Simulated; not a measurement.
Varying the input for BaFeO3

The reference input for the program (plane-wave DFT with PAW):

```yaml
crystal:
  lattice:
    - [4.02, 0.0, 0.0]
    - [0.0, 4.02, 0.0]
    - [0.0, 0.0, 4.02]
  atoms:
    - { symbol: Ba, position: [0.0, 0.0, 0.0] }
    - { symbol: Fe, position: [0.5, 0.5, 0.5], spin: 4.0 }
    - { symbol: O, position: [0.5, 0.5, 0.0] }
    - { symbol: O, position: [0.0, 0.5, 0.5] }
    - { symbol: O, position: [0.5, 0.0, 0.5] }
basis:
  ecutwfc: 420
kpoints:
  mp_grid: { grid: [4, 4, 4] }
hamiltonian:
  xc: pbe
scf:
  occupations: { method: gaussian, width: 0.1 }
  lower_state_search: "off"
output:
  forces: true
  stress: true
  eigenvalues: true
  populations: true
magnetization:
  spin_polarized: true
```

Command:

```bash
dft run input.yaml --threads 1 --pin off --max-ram 1331MiB --backend cpu --events-out ev --progress --plain --runs-dir out
```

The run converges in 13 SCF iterations on 10 irreducible k-points: pressure -6.84 GPa, no gap, cell moment 3.59 μB.

These settings were drawn at random to show what each does; none of the numbers is a converged property of the crystal. Each trial's input is given as a difference from the reference's; energies are extrapolated to zero smearing where there is one, and pressure is positive in compression. Charged cells sit in a uniform background, and their pressures hang on that convention.

Trial 1:

```diff
 crystal:
   atoms:
-    - { symbol: Fe, position: [0.5, 0.5, 0.5], spin: 4.0 }
-    - { symbol: O, position: [0.5, 0.5, 0.0] }
-    - { symbol: O, position: [0.0, 0.5, 0.5] }
-    - { symbol: O, position: [0.5, 0.0, 0.5] }
+    - { symbol: Fe, position: [0.5, 0.5, 0.5], spin: 3.16 }
+    - { symbol: O, position: [0.5, 0.5, 0.0], spin: 0.15 }
+    - { symbol: O, position: [0.0, 0.5, 0.5], spin: 0.15 }
+    - { symbol: O, position: [0.5, 0.0, 0.5], spin: 0.15 }
 basis:
-  ecutwfc: 420
+  ecutwfc: 60
 hamiltonian:
+  pseudopotentials: { kind: nc }
 scf:
+  max_iter: 93
```

The run converges in 26 SCF iterations on 10 irreducible k-points: pressure -1491 GPa (unreliable at so low a cutoff), no gap, cell moment 0.00 μB. It warns that the cutoff lies under the recommended one, 1240 eV for these potentials; that the starting moments were lost.

Trial 2:

```diff
 crystal:
   atoms:
-    - { symbol: Fe, position: [0.5, 0.5, 0.5], spin: 4.0 }
-    - { symbol: O, position: [0.5, 0.5, 0.0] }
-    - { symbol: O, position: [0.0, 0.5, 0.5] }
-    - { symbol: O, position: [0.5, 0.0, 0.5] }
+    - { symbol: Fe, position: [0.5, 0.5, 0.5], spin: 3.16 }
+    - { symbol: O, position: [0.5, 0.5, 0.0], spin: 0.15 }
+    - { symbol: O, position: [0.0, 0.5, 0.5], spin: 0.15 }
+    - { symbol: O, position: [0.5, 0.0, 0.5], spin: 0.15 }
+total_charge: -1
 basis:
-  ecutwfc: 420
+  ecutwfc: 440
 kpoints:
-  mp_grid: { grid: [4, 4, 4] }
+  mp_grid: { kspacing: 0.79 }
+  band_path: { path: [VBM, CBM], npoints: 5 }
 hamiltonian:
-  xc: pbe
+  xc: pbesol
 scf:
-  occupations: { method: gaussian, width: 0.1 }
+  occupations: { method: tetrahedron_uncorrected }
```

The run converges in 14 SCF iterations on 4 irreducible k-points: pressure -20.01 GPa (with the neutralising background of the charged cell), no gap, cell moment 3.48 μB. It warns that the printed bands weren't solved further after the SCF.

Trial 3:

```diff
 crystal:
   atoms:
-    - { symbol: Fe, position: [0.5, 0.5, 0.5], spin: 4.0 }
-    - { symbol: O, position: [0.5, 0.5, 0.0] }
-    - { symbol: O, position: [0.0, 0.5, 0.5] }
-    - { symbol: O, position: [0.5, 0.0, 0.5] }
+    - { symbol: Fe, position: [0.5, 0.5, 0.5], spin: 3.16 }
+    - { symbol: O, position: [0.5, 0.5, 0.0], spin: 0.15 }
+    - { symbol: O, position: [0.0, 0.5, 0.5], spin: 0.15 }
+    - { symbol: O, position: [0.5, 0.0, 0.5], spin: 0.15 }
 kpoints:
-  mp_grid: { grid: [4, 4, 4] }
+  mp_grid: { kspacing: 0.43 }
```

The run converges in 15 SCF iterations on 10 irreducible k-points: the reference's energy to 0.01 meV per atom, pressure -6.84 GPa, no gap, cell moment 3.59 μB.

Trial 4:

```diff
 crystal:
   atoms:
-    - { symbol: Fe, position: [0.5, 0.5, 0.5], spin: 4.0 }
-    - { symbol: O, position: [0.5, 0.5, 0.0] }
-    - { symbol: O, position: [0.0, 0.5, 0.5] }
-    - { symbol: O, position: [0.5, 0.0, 0.5] }
+    - { symbol: Fe, position: [0.5, 0.5, 0.5], spin: 3.16 }
+    - { symbol: O, position: [0.5, 0.5, 0.0], spin: 0.15 }
+    - { symbol: O, position: [0.0, 0.5, 0.5], spin: 0.15 }
+    - { symbol: O, position: [0.5, 0.0, 0.5], spin: 0.15 }
 kpoints:
-  mp_grid: { grid: [4, 4, 4] }
+  mp_grid: { grid: [5, 1, 2] }
```

The run converges in 24 SCF iterations on 6 irreducible k-points: energy 442 meV per atom above the reference, pressure 3.62 GPa, no gap, cell moment 5.20 μB. It warns that the mesh lowers the symmetry.

Trial 5:

```diff
 crystal:
   atoms:
-    - { symbol: Fe, position: [0.5, 0.5, 0.5], spin: 4.0 }
-    - { symbol: O, position: [0.5, 0.5, 0.0] }
-    - { symbol: O, position: [0.0, 0.5, 0.5] }
-    - { symbol: O, position: [0.5, 0.0, 0.5] }
+    - { symbol: Fe, position: [0.5, 0.5, 0.5], spin: 3.16 }
+    - { symbol: O, position: [0.5, 0.5, 0.0], spin: 0.15 }
+    - { symbol: O, position: [0.0, 0.5, 0.5], spin: 0.15 }
+    - { symbol: O, position: [0.5, 0.0, 0.5], spin: 0.15 }
 basis:
-  ecutwfc: 420
+  ecutwfc: "35 Ry"
 kpoints:
-  mp_grid: { grid: [4, 4, 4] }
+  mp_grid: { grid: [1, 1, 1], shift: [0.5, 0.5, 0.5] }
 hamiltonian:
+  hubbard: { sites: [{ species: Fe, l: d, u_eff: 1.1 }] }
 scf:
+  mixing: { ndim: 4 }
+  max_iter: 76
```

The run converges in 20 SCF iterations on 1 irreducible k-point: pressure -1.80 GPa, no gap, cell moment 2.00 μB. Under a U the state reached may not be the lowest.

Trial 6:

```diff
 crystal:
   atoms:
-    - { symbol: Fe, position: [0.5, 0.5, 0.5], spin: 4.0 }
-    - { symbol: O, position: [0.5, 0.5, 0.0] }
-    - { symbol: O, position: [0.0, 0.5, 0.5] }
-    - { symbol: O, position: [0.5, 0.0, 0.5] }
+    - { symbol: Fe, position: [0.5, 0.5, 0.5], spin: 3.16 }
+    - { symbol: O, position: [0.5, 0.5, 0.0], spin: 0.15 }
+    - { symbol: O, position: [0.0, 0.5, 0.5], spin: 0.15 }
+    - { symbol: O, position: [0.5, 0.0, 0.5], spin: 0.15 }
 basis:
-  ecutwfc: 420
+  ecutwfc: 60
 hamiltonian:
+  dispersion: d3bj
 scf:
+  max_iter: 70
+relax:
+  adjacent_minimum: "off"
+  f_tol: 0.02
+  max_steps: 10
```

The relaxation ends after 1 step and 19 SCF iterations, 0.00 meV per atom in free energy under its start, at 12.99 Å³/atom: pressure -2190 GPa (unreliable at so low a cutoff), no gap, cell moment 0.00 μB. It warns that the cutoff lies under the recommended one, 420 eV for these potentials; that the starting moments were lost; that the SCF threshold is loose for the stress.

Wall times with 5 atoms in the input: PBE+D3(BJ) relaxation, 6.6 s; PBE+U single point, 11 s; PBE single point (4 runs), 3.8 to 17 s each; PBEsol single point, 27 s. They ran on one thread (processor not recorded). This isn't a like-for-like benchmark. The program was a development build.
